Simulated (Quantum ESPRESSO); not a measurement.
# ZrO2 (P2_1/c) in Quantum ESPRESSO: a series of runs, part 2 of 2

Quantum ESPRESSO 7.5. Earlier steps stand in the parts before.

### 3 Single point, PBE, 11.03 Å³/atom

The input, pw.in:

```
&CONTROL
  calculation = 'scf'
  prefix = 'pwscf'
  outdir = './tmp'
  pseudo_dir = './pseudo'
  tprnfor = .true.
  tstress = .true.
  disk_io = 'nowf'
/
&SYSTEM
  ibrav = 0
  nat = 12
  ntyp = 2
  ecutwfc = 55
  ecutrho = 440
  nbnd = 62
  occupations = 'smearing'
  smearing = 'fd'
  degauss = 0.00367493
/
&ELECTRONS
  conv_thr = 2.4d-09
  electron_maxstep = 120
  mixing_beta = 0.5
/
ATOMIC_SPECIES
Zr    91.2240 Zr_pbe_v1.uspp.F.UPF
O     15.9990 O.pbe-n-kjpaw_psl.0.1.UPF
CELL_PARAMETERS angstrom
   5.0435949979    0.0000000000    0.0000000000
   0.0000000000    5.0961008134    0.0000000000
  -0.8304556868    0.0000000000    5.1478805149
ATOMIC_POSITIONS crystal
Zr     0.2762000000    0.4603000000    0.7090000000
Zr     0.7238000000    0.9603000000    0.7910000000
Zr     0.7238000000    0.5397000000    0.2910000000
Zr     0.2762000000    0.0397000000    0.2090000000
O      0.0694000000    0.1685000000    0.8463000000
O      0.9306000000    0.6685000000    0.6537000000
O      0.9306000000    0.8315000000    0.1537000000
O      0.0694000000    0.3315000000    0.3463000000
O      0.4490000000    0.7441000000    0.9792000000
O      0.5510000000    0.2441000000    0.5208000000
O      0.5510000000    0.2559000000    0.0208000000
O      0.4490000000    0.7559000000    0.4792000000
K_POINTS automatic
3 3 3 0 0 0
```

Potentials or basis: SSSP 1.3 efficiency PBE.

Run with:

```sh
OMP_NUM_THREADS=1 mpirun -n 2 pw.x -nk 2 -in pw.in > pw.out
```

The run converged. Its results:

```
Free energy            : -9956.2472 eV
Pressure               : 21.4 GPa
Largest force          : 0.441 eV/Å
Band gap on the k mesh : 4.01 eV, indirect (least direct gap 4.11 eV)
```

Caveat: the k mesh is coarse (spacing up to 0.42 Å⁻¹), so the values aren't converged; an odd mesh through Γ misses points on the zone boundary, where band edges often lie.

### 4 Single point, PBE, 11.26 Å³/atom

Changes to pw.in since step 3:

```diff
@@ -29,5 +29,5 @@
 CELL_PARAMETERS angstrom
-   5.0435949979    0.0000000000    0.0000000000
-   0.0000000000    5.0961008134    0.0000000000
-  -0.8304556868    0.0000000000    5.1478805149
+   5.0791144428    0.0000000000    0.0000000000
+   0.0000000000    5.1319900297    0.0000000000
+  -0.8363041590    0.0000000000    5.1841343890
 ATOMIC_POSITIONS crystal
```

Run with:

```sh
OMP_NUM_THREADS=1 mpirun -n 2 pw.x -nk 2 -in pw.in > pw.out
```

The run converged. Its results:

| Item | Value |
| --- | --- |
| Free energy | -9956.5712 eV |
| Pressure | 15.1 GPa |
| Largest force | 0.304 eV/Å |
| Band gap on the k mesh | 3.93 eV, indirect (least direct gap 4.02 eV) |

Caveat: an odd mesh through Γ misses points on the zone boundary, where band edges often lie.

### 5 Single point, PBE, 11.50 Å³/atom

Changes to pw.in since step 4:

```diff
@@ -29,5 +29,5 @@
 CELL_PARAMETERS angstrom
-   5.0791144428    0.0000000000    0.0000000000
-   0.0000000000    5.1319900297    0.0000000000
-  -0.8363041590    0.0000000000    5.1841343890
+   5.1141439252    0.0000000000    0.0000000000
+   0.0000000000    5.1673841829    0.0000000000
+  -0.8420719561    0.0000000000    5.2198881698
 ATOMIC_POSITIONS crystal
```

Run with:

```sh
OMP_NUM_THREADS=1 mpirun -n 2 pw.x -nk 2 -in pw.in > pw.out
```

The run converged. Its results:

```
Free energy            : -9956.7906 eV
Pressure               : 9.5 GPa
Largest force          : 0.192 eV/Å
Band gap on the k mesh : 3.85 eV, indirect (least direct gap 3.94 eV)
```

Caveat: an odd mesh through Γ misses points on the zone boundary, where band edges often lie.

### 6 Single point, PBE, 11.73 Å³/atom

Changes to pw.in since step 5:

```diff
@@ -29,5 +29,5 @@
 CELL_PARAMETERS angstrom
-   5.1141439252    0.0000000000    0.0000000000
-   0.0000000000    5.1673841829    0.0000000000
-  -0.8420719561    0.0000000000    5.2198881698
+   5.1487000000    0.0000000000    0.0000000000
+   0.0000000000    5.2023000000    0.0000000000
+  -0.8477618041    0.0000000000    5.2551587544
 ATOMIC_POSITIONS crystal
```

Potentials or basis: SSSP 1.3 efficiency PBE.

Run with:

```sh
OMP_NUM_THREADS=1 mpirun -n 2 pw.x -nk 2 -in pw.in > pw.out
```

The run converged. Its results:

| Quantity | Value |
| --- | --- |
| Free energy | -9956.9157 eV |
| Pressure | 4.4 GPa |
| Largest force | 0.140 eV/Å |
| Band gap on the k mesh | 3.77 eV, indirect (least direct gap 3.86 eV) |

Caveat: an odd mesh through Γ misses points on the zone boundary, where band edges often lie.

### 7 Single point, PBE, 11.96 Å³/atom

Changes to pw.in since step 6:

```diff
@@ -29,5 +29,5 @@
 CELL_PARAMETERS angstrom
-   5.1487000000    0.0000000000    0.0000000000
-   0.0000000000    5.2023000000    0.0000000000
-  -0.8477618041    0.0000000000    5.2551587544
+   5.1827983447    0.0000000000    0.0000000000
+   0.0000000000    5.2367533219    0.0000000000
+  -0.8533762843    0.0000000000    5.2899621445
 ATOMIC_POSITIONS crystal
```

Run with:

```sh
OMP_NUM_THREADS=1 mpirun -n 2 pw.x -nk 2 -in pw.in > pw.out
```

The run converged. Its results:

```yaml
Free_energy: -9956.9559 eV
Pressure: -0.2 GPa
Largest_force: 0.182 eV/Å
Band_gap_on_the_k_mesh: 3.69 eV, indirect (least direct gap 3.79 eV)
```

Caveat: an odd mesh through Γ misses points on the zone boundary, where band edges often lie.

### 8 Single point, PBE, 12.20 Å³/atom

Changes to pw.in since step 7:

```diff
@@ -29,5 +29,5 @@
 CELL_PARAMETERS angstrom
-   5.1827983447    0.0000000000    0.0000000000
-   0.0000000000    5.2367533219    0.0000000000
-  -0.8533762843    0.0000000000    5.2899621445
+   5.2164538224    0.0000000000    0.0000000000
+   0.0000000000    5.2707591665    0.0000000000
+  -0.8589178440    0.0000000000    5.3243135106
 ATOMIC_POSITIONS crystal
```

Run with:

```sh
OMP_NUM_THREADS=1 mpirun -n 2 pw.x -nk 2 -in pw.in > pw.out
```

Results (log left out):

| Property | Result |
| --- | --- |
| Free energy | -9956.9193 eV |
| Pressure | -4.3 GPa |
| Largest force | 0.268 eV/Å |
| Band gap on the k mesh | 3.62 eV, indirect (least direct gap 3.71 eV) |

Caveat: an odd mesh through Γ misses points on the zone boundary, where band edges often lie.

### 9 Single point, PBE, 12.43 Å³/atom

Changes to pw.in since step 8:

```diff
@@ -29,5 +29,5 @@
 CELL_PARAMETERS angstrom
-   5.2164538224    0.0000000000    0.0000000000
-   0.0000000000    5.2707591665    0.0000000000
-  -0.8589178440    0.0000000000    5.3243135106
+   5.2496805388    0.0000000000    0.0000000000
+   0.0000000000    5.3043317861    0.0000000000
+  -0.8643888058    0.0000000000    5.3582272499
 ATOMIC_POSITIONS crystal
```

Potentials or basis: SSSP 1.3 efficiency PBE.

Run with:

```sh
OMP_NUM_THREADS=1 mpirun -n 2 pw.x -nk 2 -in pw.in > pw.out
```

The run converged. Its results:

```
Free energy            : -9956.8135 eV
Pressure               : -8.1 GPa
Largest force          : 0.360 eV/Å
Band gap on the k mesh : 3.55 eV, indirect (least direct gap 3.64 eV)
```

Caveat: an odd mesh through Γ misses points on the zone boundary, where band edges often lie.

### 10 Equation of state, PBE

This step only gathers the single runs of the series.

What came out:

| Quantity | Value |
| --- | --- |
| Equilibrium volume | 11.97 Å³/atom |
| Bulk modulus at fixed shape and positions | 222 GPa |
| Pressure derivative of the bulk modulus | 4.2 |

Energy against volume, from the lowest point:
```
volume (Å³/atom)  energy (meV/atom)
          11.026              59.06
          11.261              32.06
          11.495              13.77
          11.730               3.35
          11.965               0.00
          12.199               3.05
          12.434              11.87
```

Caveat: the k mesh is coarse (spacing up to 0.41 Å⁻¹), so the values aren't converged; the cell was scaled at fixed shape and fractional positions, which overstates the stiffness of a crystal with free parameters, most of all of layers and chains.

### 11 Against experiment

Step 2. A measured gap of ZrO2 is 5.83 eV (direct; quoted in “The Role of Oxygen Vacancies in Phase Transition and the Optical Absorption Properties within Nanocrystalline ZrO2”, 2024, pmc:11173411); the calculated 3.67 eV misses it by -2.16 eV. Spin-orbit coupling on Zr is left out. The value is that of PBE, without temperature or zero-point motion. Semilocal functionals fall short of measured gaps as a rule.
